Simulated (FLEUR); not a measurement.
CrBr2:

```
Br Cr
1.0
     3.74467   -1.83106    0.00000
     3.74467    1.83106    0.00000
    -0.72685    0.00000    6.46595
Br Cr
2 1
Direct
  0.35423 0.35423 0.76677
  0.64577 0.64577 0.23323
  0.00000 0.00000 0.00000
```

The cell is a database's computed one.

| Property | Result |
| --- | --- |
| Program | FLEUR MaX-R8.1 (later development tree) |
| Task | single point |
| Functional | PBEsol |
| Potentials or basis | all-electron |
| Basis | FLAPW |
| Kmax | 4.54 1/bohr |
| k mesh | 8 × 8 × 4 |
| Occupations | fermi-dirac, width 0.05 eV |
| Spin | collinear spin, ferromagnetic start |
| Starting moments | [0.0, 0.0, 3.001] μB |
| Gmax | 14.1 1/bohr |
| Muffin-tin radii | Br 2.16, Cr 2.16 bohr |
| lmax | Br 9, Cr 9 |
| lnonsphr | Br 9, Cr 9 |
| Local orbitals a species | Br 5, Cr 5 |
| Max iterations | 60 |
| Mixing factor | 0.05 |
| Mixer | Anderson |

On this cell: largest force 0.399 eV/Å; net moment 4.00 μB per cell; site moments Br -0.02; Cr +3.49 μB; band gap on the k mesh 0.41 eV, indirect (least direct gap 0.61 eV).

The same run follows on a disturbed copy (atoms moved at random, drawn with an rms of 0.05 Å):

```
CELL_PARAMETERS angstrom
3.74467 -1.83106 0.00000
3.74467 1.83106 0.00000
-0.72685 0.00000 6.46595
ATOMIC_POSITIONS crystal
Br 0.34739 0.34846 0.76629
Br 0.66592 0.64350 0.23111
Cr 0.00809 0.98737 0.99703
```

Task: What does the disturbed cell give?

Result: The energy moves by +6.4 meV/atom; largest force 0.597 eV/Å; net moment 4.00 μB per cell; site moments Br -0.02; Cr +3.50 μB; band gap on the k mesh 0.35 eV, indirect (least direct gap 0.52 eV).

Forces on the atoms (eV/Å):
```
Br   0.158 -0.148  0.384
Br  -0.250  0.018 -0.542
Cr   0.093  0.130  0.158
```

A k mesh can miss the band edges.

Cost: of two timed runs behind this (PBEsol single point; inputs of 3 atoms), the shorter took 8.1 min of wall time and the longer 32 min, on 4 MPI ranks of Intel Xeon Platinum 8488C (Sapphire Rapids). Launch command: `inpgen -f crystal.txt -profile fastHighL; mpirun -n 4 fleur_MPI -pe_per_kpt 1`. The hosts were shared with other jobs.
